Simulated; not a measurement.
A run of the program:

File input:

```
crystal:
  lattice:
    - [3.6801875022, 0.0, 0.0]
    - [-1.8400937511, 3.1871358676, 0.0]
    - [0.0, 0.0, 6.02366704]
  atoms:
    - { symbol: As, position: [0.3333333333, 0.6666666667, 0.25] }
    - { symbol: As, position: [0.6666666667, 0.3333333333, 0.75] }
    - { symbol: Ti, position: [0.0, 0.0, 0.0] }
    - { symbol: Ti, position: [0.0, 0.0, 0.5] }
hamiltonian:
  xc:
    exchange: hjs_pbesol
    correlation: pbesol
    exx: { coeff: 0.25, omega: 0.207 }
  pseudopotentials: { kind: paw }
kpoints:
  mp_grid: { grid: [4, 4, 3] }
  band_path:
    path:
      - [[0.0, 0.0, 0.0], [0.5, 0.0, 0.0], [0.3333333333, 0.3333333333, 0.0], [0.0, 0.0, 0.0], [0.0, 0.0, 0.5], [0.5, 0.0, 0.5], [0.3333333333, 0.3333333333, 0.5], [0.0, 0.0, 0.5]]
      - [[0.5, 0.0, 0.5], [0.5, 0.0, 0.0]]
      - [[0.3333333333, 0.3333333333, 0.0], [0.3333333333, 0.3333333333, 0.5]]
    npoints: 4
scf:
  occupations: { method: fermi_dirac, width: 0.05 }
  n_extra_bands: 10
output:
  forces: true
  stress: true
  eigenvalues: true
  fatbands: false
```

Hardware: 1 × NVIDIA H100 80GB HBM3 with 2 threads of AMD EPYC 7R13 Processor (Zen 3), with other jobs on the host.

Task: Estimate the wall time of this run.

Result: Run time: 47 s on 1 × NVIDIA H100 80GB HBM3 with 2 threads of AMD EPYC 7R13 Processor (Zen 3), on a shared host, peak memory 1.9 GiB. Counts: scf iterations 19, plane waves 1389, k points 8, bands 37.
